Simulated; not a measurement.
Space group P6_3/mmc (No. 194). a = 4.183 Å, b = 4.183 Å, c = 5.248 Å, α = 90.00°, β = 90.00°, γ = 120.00°
```json
{"atom": "Ni", "site": "2a", "symmetry": "-3m.", "x": "0.0000", "y": "0.0000", "z": "0.5000"}
{"atom": "Bi", "site": "2c", "symmetry": "-6m2", "x": "0.3333", "y": "0.6667", "z": "0.2500"}
```

Equation of state of this NiBi structure (not necessarily the ground state), with shape and atoms relaxed at each volume where symmetry leaves them free. It has no gap at any of these volumes. Theory: DFT PBE, scalar-relativistic, plane waves, PAW.

Settings: cutoff 420 eV, Γ-centred mesh 12×12×8 on the computed 4-atom cell, Gaussian smearing of 0.10 eV; no spin polarisation.

| V (Å³/atom) | E − E(largest V) (meV/atom) | P (GPa) |
| --- | --- | --- |
| 17.500 | 56.92 | 15.82 |
| 18.097 | 7.69 | 10.80 |
| 18.694 | -24.42 | 6.57 |
| 19.290 | -42.08 | 3.00 |
| 19.887 | -47.53 | -0.01 |
| 20.484 | -42.66 | -2.54 |
| 21.080 | -29.09 | -4.66 |
| 21.876 | 0.00 | -6.92 |

Question: Fit a third-order Birch–Murnaghan equation to E(V).

Answer: V0 = 19.89 Å³/atom, B0 = 92 GPa, B0' = 4.7.

Spin-orbit coupling is left out, which matters for the bands of heavy elements. Spin polarisation was left out, and a magnetic state may lie lower.

Wall time of the runs with 4 atoms in the input, where recorded: PBE fixed-volume relaxation (7 runs), 25 to 43 s each; PBE cell relaxation, 71 s. They ran on one thread (processor not recorded). Each time covers all that its run computed. The program was a development build.
